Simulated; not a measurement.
# TlF: the crystal squeezed far

The task here is to estimate one member of a computed series from the others.

Method: DFT, PBEsol, all-electron LAPW, scalar-relativistic.

1 further run of the same task is left out (it didn't finish).

## The system as given

Symmetry: Fm-3m, No. 225, cubic system. The conventional cell has a = 5.616 Å, b = 5.616 Å, c = 5.616 Å, α = 90.00°, β = 90.00°, γ = 90.00°. Around Tl (site symmetry m-3m) lie 6 F at 2.81 Å. F (site symmetry m-3m) is surrounded by 6 Tl at 2.81 Å.

Structure file:

```
CELL_PARAMETERS angstrom
-1.98410 1.98410 2.81201
1.98410 -1.98410 2.81201
1.98410 1.98410 -2.81201
ATOMIC_POSITIONS crystal
Tl 0.00000 0.00000 0.00000
F 0.50000 0.50000 0.00000
```

Whether this phase is the stable one at these pressures isn't tested.

Atoms are numbered in the order of the input: Tl1, F2.

Set-up of the first run:

input.yaml

```yaml
crystal:
  lattice:
    - [-1.9840973926, 1.9840973926, 2.8120075275]
    - [1.9840973926, -1.9840973926, 2.8120075275]
    - [1.9840973926, 1.9840973926, -2.8120075275]
  atoms:
    - { symbol: Tl, position: [0.0, 0.0, 0.0] }
    - { symbol: F, position: [0.5, 0.5, 0.0] }
kpoints:
  mp_grid: { grid: [10, 10, 10] }
  band_path:
    path:
      - [0.0, 0.0, 0.0]
      - [0.0, 0.0, 0.5]
      - [0.25, 0.25, 0.25]
      - [0.0, 0.5, 0.0]
      - [0.0, 0.0, 0.0]
      - [0.5, 0.5, -0.5]
      - [0.3744609248, 0.6255390752, -0.3744609248]
      - [-0.3744609248, 0.3744609248, 0.3744609248]
      - [0.0, 0.0, 0.0]
    npoints: 14
scf:
  occupations: { method: fermi_dirac, width: 0.03 }
hamiltonian:
  xc: pbesol
  pseudopotentials: { kind: all_electron, lapw: { basis_error: 0.001 } }
output:
  forces: true
  stress: true
  eigenvalues: true
  populations: true
```

Started as:

```
$ dft run input.yaml --threads 1 --pin off --max-ram 2048MiB --backend cpu --events-out ev --progress --plain --runs-dir out
```

Among the steps run: The reference volume, LAPW; Volume scaled by 0.85, LAPW; Volume scaled by 0.7, LAPW; Volume scaled by 0.6, LAPW.

One of the session's tables, all rows but one given; the rest of the session is left out.

| method | volume over the first | volume (Å³/atom) | pressure (GPa) | gap (eV) |
| --- | --- | --- | --- | --- |
| LAPW | 1 | ? | ? | ? |
| LAPW | 0.85 | 18.819 | 5.93 | 1.38 |
| LAPW | 0.7 | 15.498 | 26.25 | 0.45 |
| LAPW | 0.6 | 13.284 | 57.68 | 0.09 |
| PAW | 1 | 22.140 | -1.63 | 2.00 |
| PAW | 0.85 | 18.819 | 5.94 | 1.38 |
| PAW | 0.7 | 15.498 | 26.25 | 0.46 |
| PAW | 0.6 | 13.284 | 57.73 | 0.09 |

Estimate the missing values for LAPW, 1.

**Answer.** volume (Å³/atom): 22.140; pressure (GPa): -1.64; gap (eV): 2.00.

Limits of these values: Warnings in the runs' records: gradients without spin orbit.

Cost: 12 timed runs behind this (inputs of 2 atoms) needed 3.1 to 19 s of wall time each (median 10 s), on one thread of Intel Xeon Platinum 8581C (Emerald Rapids). The hosts were shared, and the program was a development build.
